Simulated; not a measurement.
# CdTe (P6_3mc): reference runs

Reference runs on CdTe: the cell as given.

Everything below comes from runs of the program. Logs are shortened: lines on timing, memory, paths and dates and some standing lists are left out, and cuts for length are marked.

## (1) The structure

Symmetry: P6_3mc, No. 186, hexagonal system. Conventional cell: a = 4.633 Å, b = 4.633 Å, c = 7.602 Å, α = 90.00°, β = 90.00°, γ = 120.00°. Te (site symmetry 3m) is surrounded by 4 Cd at 2.84 to 2.85 Å. Cd (site symmetry 3m) has 4 Te at 2.84 to 2.85 Å as nearest neighbours.

Measurements of this composition are mostly on another form, of space group No. 216.

## (2) Single point, PBEsol

The input, input.yaml:

```yaml
crystal:
  lattice:
    - [4.6332671542, 0.0, 0.0]
    - [-2.3166335771, 4.012527058, 0.0]
    - [0.0, 0.0, 7.60243218]
  atoms:
    - { symbol: Te, position: [0.6666666667, 0.3333333333, 0.87463544] }
    - { symbol: Te, position: [0.3333333333, 0.6666666667, 0.37463544] }
    - { symbol: Cd, position: [0.6666666667, 0.3333333333, 0.50036456] }
    - { symbol: Cd, position: [0.3333333333, 0.6666666667, 0.00036456] }
hamiltonian:
  xc: pbesol
  pseudopotentials: { kind: paw }
kpoints:
  mp_grid: { grid: [7, 7, 4] }
scf:
  occupations: { method: fermi_dirac, width: 0.05 }
output:
  forces: true
  stress: true
  eigenvalues: true
```

Potentials or basis: built-in PAW.

Command:

```
$ dft run input.yaml --threads 2 --pin off --max-ram 5632MiB --backend cpu --events-out ev --progress --plain --runs-dir out
```

The program printed:

```text
Warning: RAYON_NUM_THREADS=2 ignored (pool sized by the plan → 2); use --threads N
Engine: dft, x86_64-unknown-linux-gnu
Pseudopotentials: kind: paw
Pseudopotential: Te, paw, valence charge 16, recommended cutoff 420 eV (normal), Te.paw
Pseudopotential: Cd, paw, valence charge 20, recommended cutoff 420 eV (normal), Cd.paw
Functional definition: PBEsol
  exchange = pbesol_x
  correlation = pbesol_c
Crystal: 4 atoms, lattice volume = 141.338 Å³
Basis set: ecut = 420 eV, 2779 PW (Γ), exchange–correlation on 64×64×108 points (8 copies of the dense FFT grid, shifted against one another)
Bands: 44, of which v1, the nominal top of the filled ones, is band 36 counted from 1 (35 counted from 0)
Symmetry: 12 space group operations
Space group: P63mc (ITA 186), of the structure as read, at distance tolerance 5.2e-5 Å
k-points: 24 of 196 (time reversal used)
Non-local potential: Te, projectors of the file, l = 0: 2, l = 1: 2, l = 2: 2, l = 3: 2
Non-local potential: Cd, projectors of the file, l = 0: 3, l = 1: 2, l = 2: 2, l = 3: 1
PAW form: soft (Blöchl's): semilocal exchange-correlation on the pseudo side does not see the compensation charge
PAW frozen core: Te, regenerated for the run's functional, and the local potential with it (the file was generated under x = pbe(κ = 0.804, μ = 0.2195149727645171), c = pbe(β = 0.06672455060314922))
PAW frozen core: Cd, regenerated for the run's functional, and the local potential with it (the file was generated under x = pbe(κ = 0.804, μ = 0.2195149727645171), c = pbe(β = 0.06672455060314922))
PAW one-centre angular grid: Te, 590 points (default); XC on 64 Gauss nodes
PAW one-centre angular grid: Cd, 590 points (default); XC on 64 Gauss nodes
Initial density: superposition of atomic densities (neutral atoms: chi_scale 0, normalization atom), corrected by the library's trained network
Initial wavefunctions: pseudopotential atomic-orbital guess
Functional: x = pbesol(κ = 0.804, μ = 0.12345679012345678), c = pbesol(β = 0.046)
SCF iter   1: F=—  HF=-30172.660682 eV  |F-HF|=—  |Δ(HF+E_count)|=         —  Δρ=3.68e-3  dr2=2.48e-2  ethr=1.77e-3  ⟨swp⟩=7.4  Hψ=4256  notcnv=0  defer=9
preconditioner: auto → Resta (q_TF=auto, 2.438 Å⁻¹)  ε∞=3.8  [insulator: Δε(μ)=0.554 eV  Ē_g=11.137 eV  σ=0.050 eV  W_gap=0.99  n_scr=34 (ndim 8)  ℏωp=18.7 eV  f_vac=0.200  D(μ)=0.00/eV (n_scr^D=0)  ε∞_Penn≈3.8]
SCF iter   2: F=—  HF=-30172.653851 eV  |F-HF|=—  |Δ(HF+E_count)|=   6.83e-3  Δρ=1.55e-3  dr2=6.01e-3  ethr=3.45e-5  ⟨swp⟩=2.0  Hψ=1761  notcnv=0  defer=48
SCF iter   3: F=—  HF=-30172.652942 eV  |F-HF|=—  |Δ(HF+E_count)|=   9.09e-4  Δρ=3.63e-4  dr2=3.31e-4  ethr=8.35e-6  ⟨swp⟩=2.0  Hψ=1425  notcnv=0  defer=28
automatic band count: iteration 3 solves 43 bands in place of 44: the levels show a gap, and the empty bands left out lie too high to hold charge; the band table lists the bands solved (type scf.n_extra_bands for more)
SCF iter   4: F=—  HF=-30172.653097 eV  |F-HF|=—  |Δ(HF+E_count)|=   1.55e-4  Δρ=1.77e-4  dr2=7.75e-5  ethr=4.59e-7  ⟨swp⟩=2.2  Hψ=1709  notcnv=0  defer=28
SCF iter   5: F=—  HF=-30172.653157 eV  |F-HF|=—  |Δ(HF+E_count)|=   5.99e-5  Δρ=6.35e-5  dr2=1.11e-5  ethr=1.08e-7  ⟨swp⟩=2.0  Hψ=1426  notcnv=0  defer=28
SCF iter   6: F=—  HF=-30172.653176 eV  |F-HF|=—  |Δ(HF+E_count)|=   1.90e-5  Δρ=2.10e-5  dr2=7.68e-7  ethr=1.55e-8  ⟨swp⟩=2.0  Hψ=1426  notcnv=0  defer=28
SCF iter   7: F=-30172.653177 eV  HF=-30172.653177 eV  |F-HF|=6.15e-8  |Δ(HF+E_count)|=   1.50e-6  Δρ=6.28e-6  dr2=6.28e-8  ethr=1.39e-10  ⟨swp⟩=10.1  Hψ=4761  notcnv=0
SCF 1 converged in 7 iterations: F = -30172.653177 eV  dr2 = 6.28e-8
SCF converged after 7 iterations
Free energy (F): -30172.653177 eV
Harris-Foulkes:  -30172.653177 eV  (|F-HF|=6.15e-8)
Internal energy: -30172.653140 eV  (E = F + TS)
E sigma→0 (E₀):  -30172.653159 eV
Entropy (-TS):   -0.000037 eV (-0.009 meV/atom)
Fermi energy:    7.140202 eV
--- Per-component energies (eV) ---
  E_band       = -1617.536152
  E_kinetic    = 1370.167001
  E_local      = -11030.681902  (includes V_loc(G=0)·N_el)
  E_nonlocal   = -542.310437
  E_hartree    = 5537.735968
  E_xc         = -596.326716
  E_vxc        = -648.698605  (∫ρ·V_xc dr)
  E_paw        = -17198.084729  (= ΣΔE_a)
  E_vpaw       = -1841.502741  (= ΣTr[D̂ρ^β])
  E_aug_tail   = -0.000345  (compensation charges beyond the density's cutoff)
  E_ewald      = -7714.585530
  E_core_change = 1.433550  (= ΣΔE_core)
  E_smearing   = -0.000037  (= −TS)
  E_closure    = 0.000000  (closes the sum)
  Σ components = -30172.653177   (vs F -30172.653177, Δ=0.00e0)
--- Forces (eV/Å), atoms counted from 1 ---
  atom   1  Te    -0.00000000     0.00000000     0.00576059
  atom   2  Te     0.00000000    -0.00000000     0.00576059
  atom   3  Cd     0.00000000     0.00000000    -0.00575819
  atom   4  Cd     0.00000000    -0.00000000    -0.00575819
  max |Σ_I F_I| component: 4.79e-6 eV/Å
--- Stress (GPa, compression-positive) ---
       -1.253518       0.000000      -0.000000
        0.000000      -1.253518       0.000000
       -0.000000       0.000000      -1.289483
  P = ⅓ Tr σ = -1.2655 GPa (-12.655 kbar)
--- Band table (eV; the first three rows and the last of 24) ---
  k-point 0: bands = ["-95.0995", "-95.0995", "-56.1922", "-56.1922", "-56.1922", "-56.1922", "-56.1920", "-56.1919", "-29.0989", "-29.0989", "-29.0969", "-29.0969", "-29.0968", "-29.0968", "-29.0903", "-29.0903", "-29.0900", "-29.0900", "-4.2079", "-3.8347", "-1.3221", "-1.3162", "-1.3162", "-1.2732", "-1.2732", "-1.1018", "-1.1018", "-1.0722", "-1.0722", "-0.7712", "2.5418", "6.0708", "6.0708", "6.7483", "6.8198", "6.8198", "7.4055", "8.3598", "11.3391", "11.3391", "11.5475", "12.4869", "12.4869"]
  k-point 1: bands = ["-95.0995", "-95.0995", "-56.1922", "-56.1922", "-56.1922", "-56.1922", "-56.1920", "-56.1919", "-29.0989", "-29.0989", "-29.0968", "-29.0968", "-29.0968", "-29.0968", "-29.0902", "-29.0902", "-29.0900", "-29.0900", "-4.1520", "-3.8870", "-1.3111", "-1.3111", "-1.2830", "-1.2807", "-1.2807", "-1.0965", "-1.0965", "-1.0755", "-1.0755", "-0.9163", "3.0047", "5.5325", "6.1687", "6.1687", "6.6960", "6.6960", "8.3999", "8.4792", "11.3081", "11.4516", "11.4516", "12.2328", "12.2328"]
  k-point 2: bands = ["-95.0995", "-95.0995", "-56.1922", "-56.1922", "-56.1922", "-56.1922", "-56.1920", "-56.1920", "-29.0989", "-29.0989", "-29.0968", "-29.0968", "-29.0968", "-29.0968", "-29.0901", "-29.0901", "-29.0901", "-29.0901", "-4.0178", "-4.0178", "-1.2971", "-1.2971", "-1.2971", "-1.2971", "-1.1470", "-1.1470", "-1.0851", "-1.0851", "-1.0851", "-1.0851", "4.1234", "4.1234", "6.4197", "6.4197", "6.4197", "6.4197", "8.7216", "8.7216", "11.7808", "11.7808", "11.7808", "11.7808", "11.9292"]
  k-point 23: bands = ["-95.0995", "-95.0995", "-56.1923", "-56.1923", "-56.1923", "-56.1923", "-56.1920", "-56.1920", "-29.0987", "-29.0987", "-29.0969", "-29.0969", "-29.0967", "-29.0967", "-29.0900", "-29.0900", "-29.0899", "-29.0899", "-3.7527", "-3.7527", "-1.2317", "-1.2317", "-1.2232", "-1.2232", "-1.1110", "-1.1110", "-1.0902", "-1.0902", "-0.6625", "-0.6625", "2.7169", "2.7169", "4.5930", "4.5930", "5.6830", "5.6830", "9.6226", "9.6226", "11.7238", "11.7238", "12.2425", "12.2425", "13.4834"]
```

Wall time 5.8 s (2 threads of AMD EPYC 7R43 (Zen 3), shared host); peak memory 0.47 GiB.

Results:

| Item | Value |
| --- | --- |
| Free energy | -30172.6532 eV |
| Pressure | -1.3 GPa |
| Largest force | 0.006 eV/Å |
| Band gap on the k mesh | 0.59 eV, direct |

Forces in eV/Å, atoms in the order of the input:
```
Te   0.000  0.000  0.006
Te   0.000  0.000  0.006
Cd   0.000  0.000 -0.006
Cd   0.000  0.000 -0.006
```

Caveat: odd divisions of the mesh miss points on the zone boundary, where band edges often lie, so the gap on the mesh can be too wide; spin-orbit coupling is left out, which moves the levels of the heavy elements; the PAW data sets come from PBE, with cores solved anew for the run's functional, which leaves a small shift of forces and pressure.
